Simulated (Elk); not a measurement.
P: Fourier components of the all-electron density

```yaml
crystal:
  lattice:
    - [-1.69151, 2.51517, 1.85894]
    - [1.69151, -2.51517, 1.85894]
    - [1.69151, 2.51517, -1.85894]
  atoms:
    - { symbol: P, position: [0.80331, 0.05331, 0.75000] }
    - { symbol: P, position: [0.19669, 0.94669, 0.25000] }
```

Atoms are numbered in the order listed.

Structure from Materials Project entry mp-7245 (possibly hypothetical), not relaxed further.

These are results of Elk 11.2.3 with local patches, DFT, PBE, all-electron APW+lo, Dirac cores, scalar-relativistic bands, not measurements.

Settings: a Γ-centred 11×11×11 k mesh, Fermi–Dirac smearing of 0.0816 eV, R·Kmax = 8 on the mean sphere radius, lmax = 10, no spin polarisation; Elk's stock basis has no local orbital for empty d or f shells, so empty levels can lie too high; no run of a second program bears this one out, and levels, gaps and moments can depend on Elk's basis and start.

|F| is in electrons for the cell listed above (2 atoms), for atoms at rest (no thermal factor, no anomalous dispersion); h k l refer to that cell's reciprocal vectors, one member of each set of equal d and |F|.

```json
{"h k l": "1 0 0", "count": "4", "d (Å)": "2.9899", "sin θ/λ (1/Å)": "0.167", "F modulus (e)": "7.37"}
{"h k l": "0 0 1", "count": "4", "d (Å)": "2.8072", "sin θ/λ (1/Å)": "0.178", "F modulus (e)": "0.00"}
{"h k l": "1 -1 1", "count": "2", "d (Å)": "2.5152", "sin θ/λ (1/Å)": "0.199", "F modulus (e)": "20.85"}
{"h k l": "1 0 -1", "count": "4", "d (Å)": "2.5022", "sin θ/λ (1/Å)": "0.200", "F modulus (e)": "19.70"}
{"h k l": "1 1 -1", "count": "2", "d (Å)": "1.8589", "sin θ/λ (1/Å)": "0.269", "F modulus (e)": "14.05"}
{"h k l": "0 1 -2", "count": "8", "d (Å)": "1.7739", "sin θ/λ (1/Å)": "0.282", "F modulus (e)": "16.61"}
{"h k l": "1 -1 -1", "count": "2", "d (Å)": "1.6915", "sin θ/λ (1/Å)": "0.296", "F modulus (e)": "17.21"}
{"h k l": "1 1 -2", "count": "8", "d (Å)": "1.5499", "sin θ/λ (1/Å)": "0.323", "F modulus (e)": "10.22"}
{"h k l": "1 -2 2", "count": "4", "d (Å)": "1.5285", "sin θ/λ (1/Å)": "0.327", "F modulus (e)": "5.53"}
{"h k l": "1 -1 2", "count": "4", "d (Å)": "1.5024", "sin θ/λ (1/Å)": "0.333", "F modulus (e)": "0.00"}
{"h k l": "2 0 0", "count": "4", "d (Å)": "1.4949", "sin θ/λ (1/Å)": "0.334", "F modulus (e)": "12.66"}
{"h k l": "1 -2 0", "count": "8", "d (Å)": "1.4722", "sin θ/λ (1/Å)": "0.340", "F modulus (e)": "?"}
{"h k l": "2 -2 0", "count": "4", "d (Å)": "1.4036", "sin θ/λ (1/Å)": "0.356", "F modulus (e)": "15.78"}
{"h k l": "2 -2 2", "count": "2", "d (Å)": "1.2576", "sin θ/λ (1/Å)": "0.398", "F modulus (e)": "15.24"}
{"h k l": "0 2 0", "count": "4", "d (Å)": "1.2511", "sin θ/λ (1/Å)": "0.400", "F modulus (e)": "12.00"}
{"h k l": "2 1 -1", "count": "4", "d (Å)": "1.2033", "sin θ/λ (1/Å)": "0.416", "F modulus (e)": "12.44"}
{"h k l": "0 2 -3", "count": "8", "d (Å)": "1.1685", "sin θ/λ (1/Å)": "0.428", "F modulus (e)": "9.05"}
{"h k l": "2 1 -2", "count": "4", "d (Å)": "1.1637", "sin θ/λ (1/Å)": "0.430", "F modulus (e)": "7.84"}
{"h k l": "2 -3 1", "count": "8", "d (Å)": "1.1341", "sin θ/λ (1/Å)": "0.441", "F modulus (e)": "4.68"}
{"h k l": "3 -2 1", "count": "8", "d (Å)": "1.1236", "sin θ/λ (1/Å)": "0.445", "F modulus (e)": "?"}
{"h k l": "1 -3 1", "count": "8", "d (Å)": "1.1202", "sin θ/λ (1/Å)": "0.446", "F modulus (e)": "11.22"}
{"h k l": "1 -1 -2", "count": "4", "d (Å)": "1.1004", "sin θ/λ (1/Å)": "0.454", "F modulus (e)": "0.00"}
{"h k l": "2 -1 -2", "count": "4", "d (Å)": "1.0791", "sin θ/λ (1/Å)": "0.463", "F modulus (e)": "13.22"}
{"h k l": "3 0 -1", "count": "8", "d (Å)": "1.0561", "sin θ/λ (1/Å)": "0.473", "F modulus (e)": "7.38"}
{"h k l": "1 -3 3", "count": "4", "d (Å)": "1.0416", "sin θ/λ (1/Å)": "0.480", "F modulus (e)": "10.69"}
{"h k l": "1 -1 3", "count": "4", "d (Å)": "1.0092", "sin θ/λ (1/Å)": "0.495", "F modulus (e)": "13.39"}
{"h k l": "3 0 0", "count": "4", "d (Å)": "0.9966", "sin θ/λ (1/Å)": "0.502", "F modulus (e)": "11.22"}
{"h k l": "2 -3 0", "count": "8", "d (Å)": "0.9917", "sin θ/λ (1/Å)": "0.504", "F modulus (e)": "12.52"}
{"h k l": "2 1 -3", "count": "8", "d (Å)": "0.9805", "sin θ/λ (1/Å)": "0.510", "F modulus (e)": "?"}
{"h k l": "3 -2 2", "count": "4", "d (Å)": "0.9711", "sin θ/λ (1/Å)": "0.515", "F modulus (e)": "4.32"}
```

Task: Fill in the row 1 -2 0.

Result: |F| = 5.15 e.

Task: Fill in the row 2 1 -3.

Result: |F| = 11.11 e.

Task: Fill in the row 3 -2 1.

Result: |F| = 13.50 e.

Task: What is F(000)?

Result: The number of electrons in the cell, 30.

Run time: the Elk run behind this (2 atoms in its input) needed 2.8 min of wall time on one thread (processor not recorded).
